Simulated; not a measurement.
# V2H: one cell, many SCF starts, part 2 of 2

Wanted: the lowest electronic state of V2H in this cell. One SCF may end in a higher state, so several starts are tried. The cell (3 atoms) is V2H in the coordinates of a database entry, unrelaxed (space group C2/m). Source: COD entry 2300580; the sample's temperature and pressure aren't taken into account.

DFT PBE, PAW, plane waves, scalar-relativistic.

## Step 6: Parallel moments scaled by 0.1, plain SCF

The COD entry's cell or inner coordinates are ideal or old and differ from later refinements, so a difference from it is no clean test against experiment.

input.yaml reads:

```yaml
crystal:
  lattice:
    - [2.23, -1.5, 0.0]
    - [2.23, 1.5, 0.0]
    - [-0.42747, 0.0, 4.43947]
  atoms:
    - { symbol: V, position: [0.75, 0.75, 0.75], spin: 0.2 }
    - { symbol: V, position: [0.25, 0.25, 0.25], spin: 0.2 }
    - { symbol: H, position: [0.5, 0.5, 0.0] }
magnetization:
  spin_polarized: true
hamiltonian:
  xc: pbe
  pseudopotentials: { kind: paw }
basis:
  ecutwfc: 420
kpoints:
  mp_grid: { grid: [10, 10, 6] }
scf:
  occupations: { method: fermi_dirac, width: 0.1 }
  lower_state_search: "off"
output:
  forces: true
  stress: true
```

Log, cut to the lines that bear on the results:

```text
[... 22 lines as in an earlier run ...]
Starting moments: Σ|m| = 0.4 μB on 2 of 3 sites
[... 2 lines as in an earlier run ...]
SCF iter   1: F=—  HF=-5841.606017 eV  |F-HF|=—  |Δ(HF+E_count)|=         —  Δρ=5.57e-2 (↑5.57e-2 ↓3.91e-2)  dr2=2.33e0  dr2_m=3.31e-2  M=0.146 μB ∫|m|=0.148 μB  β_m=0.30  ethr=3.10e-3  ⟨swp⟩=3.6  Hψ=22019  notcnv=0
[...]
spin-set hold released at iteration 8 (site moments contracting): the magnetisation degrees of freedom join the quasi-Newton model from the next iteration; the mixer history was flushed
[...]
SCF iter  17: F=-5840.910315 eV  HF=-5840.910315 eV  |F-HF|=6.37e-12  |Δ(HF+E_count)|=  2.55e-11  Δρ=1.30e-7 (↑1.29e-7 ↓1.30e-7)  dr2=3.05e-12  dr2_m=4.14e-12  M=-0.000 μB ∫|m|=0.000 μB  ethr=1.00e-12  ⟨swp⟩=1.0  Hψ=16163  notcnv=0
WARN: the starting moments were not kept: the SCF closed with an absolute magnetisation of 3.0e-6 μB, where they sum to 0.4 μB in size (2 sites). That is at most 0.1 of that sum. Measured as dr2_m measures the in/out step, that magnetisation stands 2.2e-12 eV from none, at or under the [...]
SCF converged after 17 iterations
Magnetization: -0.0000 μB (13.5000 up, 13.5000 down)
Absolute magnetization: 0.0000 μB (∫|ρ↑−ρ↓|, with the PAW one-centre terms)
Spin contamination: 0.0000 ħ² per cell (⟨S²⟩ above its minimum at these occupations)
Per-site moments (μB) at R_I (Å): [(-3.289672758545817e-7, 0.6809081979718238), (-3.289672758468655e-7, 0.6809081979718239), (9.188034053715071e-8, 0.6809081979718238)]
Free energy (F): -5840.910315 eV
[...]
E sigma→0 (E₀):  -5840.874558 eV
Entropy (-TS):   -0.071514 eV (-23.838 meV/atom)
Fermi energy:    15.480178 eV
[... 25 lines left out: energy terms, forces, stress ...]
```

Run time: 11 s. Hardware: 2 threads of an Arm CPU, shared host; peak memory 0.4 GiB.

The run ends in the same state as step 2 (non-magnetic); it took 17 iterations.

## Step 7: Moments +- scaled by 1.4, plain SCF

Edit input.yaml of step 6 so:

```diff
@@ -6,4 +6,4 @@
   atoms:
-    - { symbol: V, position: [0.75, 0.75, 0.75], spin: 0.2 }
-    - { symbol: V, position: [0.25, 0.25, 0.25], spin: 0.2 }
+    - { symbol: V, position: [0.75, 0.75, 0.75], spin: 2.8 }
+    - { symbol: V, position: [0.25, 0.25, 0.25], spin: -2.8 }
     - { symbol: H, position: [0.5, 0.5, 0.0] }
```

Log, cut to the lines that bear on the results:

```text
[... 22 lines as in an earlier run ...]
Starting moments: Σ|m| = 5.6 μB on 2 of 3 sites
Starting magnetic order: antiferromagnet; an inversion exchanges its spin sublattices: spin-degenerate at every k-point
[... 2 lines as in an earlier run ...]
SCF iter   1: F=—  HF=-5839.838972 eV  |F-HF|=—  |Δ(HF+E_count)|=         —  Δρ=1.37e-1 (↑1.37e-1 ↓1.37e-1)  dr2=1.65e0  dr2_m=4.68e0  M=0.000 μB ∫|m|=2.618 μB  β_m=0.30  ethr=3.10e-3  ⟨swp⟩=4.2  Hψ=26151  notcnv=0
[...]
spin-set hold released at iteration 9 (site moments contracting): the magnetisation degrees of freedom join the quasi-Newton model from the next iteration; the mixer history was flushed
[...]
SCF iter  21: F=-5840.910315 eV  HF=-5840.910315 eV  |F-HF|=0.00e0  |Δ(HF+E_count)|=  1.27e-10  Δρ=2.33e-7 (↑2.11e-7 ↓2.33e-7)  dr2=1.51e-11  dr2_m=8.65e-12  M=-0.000 μB ∫|m|=0.000 μB  ethr=2.72e-12  ⟨swp⟩=1.0  Hψ=18919  notcnv=0
WARN: the starting moments were not kept: the SCF closed with an absolute magnetisation of 5.2e-6 μB, where they sum to 5.6 μB in size (2 sites). That is at most 0.1 of that sum. Measured as dr2_m measures the in/out step, that magnetisation stands 6.7e-12 eV from none, at or under the [...]
SCF converged after 21 iterations
Magnetization: -0.0000 μB (13.5000 up, 13.5000 down)
Absolute magnetization: 0.0000 μB (∫|ρ↑−ρ↓|, with the PAW one-centre terms)
Spin contamination: 0.0000 ħ² per cell (⟨S²⟩ above its minimum at these occupations)
Per-site moments (μB) at R_I (Å): [(6.414786605996343e-7, 0.6809081979718238), (-1.0298837457786353e-6, 0.6809081979718239), (5.076723516923047e-9, 0.6809081979718238)]
Free energy (F): -5840.910315 eV
[...]
E sigma→0 (E₀):  -5840.874558 eV
Entropy (-TS):   -0.071514 eV (-23.838 meV/atom)
Fermi energy:    15.480176 eV
[... 25 lines left out: energy terms, forces, stress ...]
```

It took 27 s on 2 threads of an Arm CPU, shared host; peak memory 0.48 GiB.

The run ends in the same state as step 2 (non-magnetic); it took 21 iterations.

## Step 8: A moment on one site alone, plain SCF

Edit input.yaml of step 7 so:

```diff
@@ -6,4 +6,4 @@
   atoms:
-    - { symbol: V, position: [0.75, 0.75, 0.75], spin: 2.8 }
-    - { symbol: V, position: [0.25, 0.25, 0.25], spin: -2.8 }
+    - { symbol: V, position: [0.75, 0.75, 0.75] }
+    - { symbol: V, position: [0.25, 0.25, 0.25], spin: 2.0 }
     - { symbol: H, position: [0.5, 0.5, 0.0] }
```

Log, cut to the lines that bear on the results:

```text
[... 11 lines as in an earlier run ...]
Bands: 19, of which v1, the nominal top of the filled ones, is band 14 counted from 1 (13 counted from 0)
[... 2 lines as in an earlier run ...]
Magnetic group: BNS 8.32 (UNI 39), of the structure as read, at distance tolerance 3.1e-5 Å
[... 7 lines as in an earlier run ...]
Starting moments: Σ|m| = 2 μB on 1 of 3 sites
[... 2 lines as in an earlier run ...]
SCF iter   1: F=—  HF=-5841.095022 eV  |F-HF|=—  |Δ(HF+E_count)|=         —  Δρ=1.07e-1 (↑1.07e-1 ↓6.07e-2)  dr2=2.21e0  dr2_m=1.51e0  M=0.639 μB ∫|m|=0.952 μB  β_m=0.30  ethr=3.10e-3  ⟨swp⟩=3.8  Hψ=23177  notcnv=0
[...]
spin-set hold released at iteration 8 (site moments contracting): the magnetisation degrees of freedom join the quasi-Newton model from the next iteration; the mixer history was flushed
[...]
SCF iter  22: F=-5840.910315 eV  HF=-5840.910315 eV  |F-HF|=2.09e-11  |Δ(HF+E_count)|=  9.39e-10  Δρ=3.60e-7 (↑3.13e-7 ↓3.60e-7)  dr2=2.77e-11  dr2_m=2.69e-11  M=-0.000 μB ∫|m|=0.000 μB  ethr=1.00e-12  ⟨swp⟩=1.0  Hψ=18983  notcnv=0
WARN: the starting moments were not kept: the SCF closed with an absolute magnetisation of 8.8e-6 μB, where they sum to 2 μB in size (1 site). That is at most 0.1 of that sum. Measured as dr2_m measures the in/out step, that magnetisation stands 1.8e-11 eV from none, at or under the [...]
SCF converged after 22 iterations
Magnetization: -0.0000 μB (13.5000 up, 13.5000 down)
Absolute magnetization: 0.0000 μB (∫|ρ↑−ρ↓|, with the PAW one-centre terms)
Spin contamination: 0.0000 ħ² per cell (⟨S²⟩ above its minimum at these occupations)
Per-site moments (μB) at R_I (Å): [(-1.220615374023528e-6, 0.6809081979718238), (-1.2424301514502983e-6, 0.6809081979718239), (-1.5939191184785e-7, 0.6809081979718238)]
Free energy (F): -5840.910315 eV
[...]
E sigma→0 (E₀):  -5840.874558 eV
Entropy (-TS):   -0.071514 eV (-23.838 meV/atom)
Fermi energy:    15.480177 eV
[... 25 lines left out: energy terms, forces, stress ...]
```

It took 25 s on 2 threads of an Arm CPU, shared host; peak memory 0.46 GiB.

Nothing new: the 22 iterations lead to the state found in step 2 (non-magnetic).

## Step 9: Parallel moments, Broyden mixing, no switch to direct minimisation

Edit input.yaml of step 8 so:

```diff
@@ -6,3 +6,3 @@
   atoms:
-    - { symbol: V, position: [0.75, 0.75, 0.75] }
+    - { symbol: V, position: [0.75, 0.75, 0.75], spin: 2.0 }
     - { symbol: V, position: [0.25, 0.25, 0.25], spin: 2.0 }
@@ -21,2 +21,4 @@
   lower_state_search: "off"
+  algorithm: density_mixing
+  mixing: { algorithm: broyden, beta: 0.3 }
 output:
```

Log, cut to the lines that bear on the results:

```text
[... 22 lines as in an earlier run ...]
Starting moments: Σ|m| = 4 μB on 2 of 3 sites
[... 2 lines as in an earlier run ...]
SCF iter   1: F=—  HF=-5840.378199 eV  |F-HF|=—  |Δ(HF+E_count)|=         —  Δρ=1.53e-1 (↑1.53e-1 ↓8.84e-2)  dr2=2.15e0  dr2_m=3.69e0  M=1.217 μB ∫|m|=1.246 μB  β_m=0.30  ethr=3.10e-3  ⟨swp⟩=4.0  Hψ=24561  notcnv=0
[...]
spin-set hold released at iteration 7 (site moments contracting): the magnetisation degrees of freedom join the quasi-Newton model from the next iteration; the mixer history was flushed
[...]
SCF iter  20: F=-5840.910315 eV  HF=-5840.910315 eV  |F-HF|=4.21e-10  |Δ(HF+E_count)|=   5.24e-9  Δρ=9.52e-8 (↑9.52e-8 ↓7.84e-8)  dr2=2.45e-13  dr2_m=1.98e-12  M=-0.000 μB ∫|m|=0.000 μB  ethr=1.00e-12  ⟨swp⟩=1.0  Hψ=20106  notcnv=0
WARN: the starting moments were not kept: the SCF closed with an absolute magnetisation of 1.0e-5 μB, where they sum to 4 μB in size (2 sites). That is at most 0.1 of that sum. Measured as dr2_m measures the in/out step, that magnetisation stands 5.2e-11 eV from none, at or under the [...]
this state was not tested for a lower state beside it, because the mixer in use, unlike msr1, does not test its closes by its own steps (another_mixer; see scf.mixing.algorithm and scf.lower_state_search)
SCF converged after 20 iterations
Magnetization: -0.0000 μB (13.5000 up, 13.5000 down)
Absolute magnetization: 0.0000 μB (∫|ρ↑−ρ↓|, with the PAW one-centre terms)
Spin contamination: 0.0000 ħ² per cell (⟨S²⟩ above its minimum at these occupations)
Per-site moments (μB) at R_I (Å): [(-3.4136825119842004e-6, 0.6809081979718238), (-3.4136825119388003e-6, 0.6809081979718239), (2.326379125773952e-7, 0.6809081979718238)]
Free energy (F): -5840.910315 eV
[...]
E sigma→0 (E₀):  -5840.874558 eV
Entropy (-TS):   -0.071514 eV (-23.838 meV/atom)
Fermi energy:    15.480177 eV
[... 25 lines left out: energy terms, forces, stress ...]
```

Wall time 15 s (2 threads of an Arm CPU, shared host); peak memory 0.41 GiB.

This is the state of step 2 again (non-magnetic), after 20 iterations.

## Step 10: The runs side by side

```csv
step,iterations,state,moments of V1 V2 (μB),total (μB),gap (eV),pressure (GPa),above lowest (meV/atom)
2,18,1,0.00 0.00,0.00,none,-1.3,0.0
3,20,1,0.00 0.00,0.00,none,-1.3,0.0
4,6,1,0.00 0.00,0.00,none,-1.3,0.0
5,12,1,0.00 0.00,0.00,none,-1.3,0.0
6,17,1,0.00 0.00,0.00,none,-1.3,0.0
7,21,1,0.00 0.00,0.00,none,-1.3,0.0
8,22,1,0.00 0.00,0.00,none,-1.3,0.0
9,20,1,0.00 0.00,0.00,none,-1.3,0.0
```

States are numbered from the lowest. Starts by step: 2 parallel moments, plain SCF; 3 opposed moments +-, plain SCF; 4 no spin polarisation; 5 spin on, no moments given (the program may seed its own), plain SCF; 6 parallel moments scaled by 0.1, plain SCF; 7 moments +- scaled by 1.4, plain SCF; 8 a moment on one site alone, plain SCF; 9 parallel moments, Broyden mixing, no switch to direct minimisation.

The 8 runs of this session took 2.1 min in all, from 2.3 s to 27 s each.

Decimal logarithm of the largest residual (eV) by iteration, counted through all cycles of a run (7 of the 8 runs):

```csv
iteration,step 2,step 3,step 4,step 5,step 6,step 7,step 8
1,0.6,0.4,-3.4,0.5,0.4,0.7,0.3
2,0.3,0.1,-3.9,0.6,-0.1,0.4,-0.1
3,0.1,-0.1,-4.7,0.2,-1.4,0.2,-0.3
4,-0.1,-0.3,-5.5,0.0,-2.2,0.0,-0.5
5,-0.3,-0.4,-6.7,-0.3,-2.3,-0.1,-0.7
7,-0.7,-0.7,-,-2.7,-2.7,-0.4,-1.0
9,-2.3,-1.0,-,-4.8,-3.0,-0.7,-1.3
11,-3.2,-1.7,-,-6.3,-5.7,-1.4,-1.9
12,-5.6,-1.3,-,-8.4,-5.5,-2.7,-3.2
14,-6.2,-3.9,-,-,-8.3,-3.5,-4.4
16,-8.5,-6.0,-,-,-10.1,-6.1,-5.8
18,-11.7,-8.1,-,-,-,-7.2,-6.8
20,-,-10.3,-,-,-,-9.1,-7.4
22,-,-,-,-,-,-,-10.6
```

## Step 11: Summary of results

The summary covers parts 1 to 2.

```
                      quantity                    value
               distinct states  1 from 8 converged runs
lowest state from plain starts             non-magnetic
                  total moment         0.00 μB per cell
             gap on the k-mesh                     none
                      pressure                 -1.3 GPa
                 largest force               1.876 eV/Å
```

In words: The 8 converged runs end in 1 distinct state. Spin polarisation gains nothing here: every starting moment dies out. A lower state than any found can't be excluded. Forces or pressure are large in this cell, so the entry is far from the computed equilibrium and may be faulty or of a sample under other conditions.
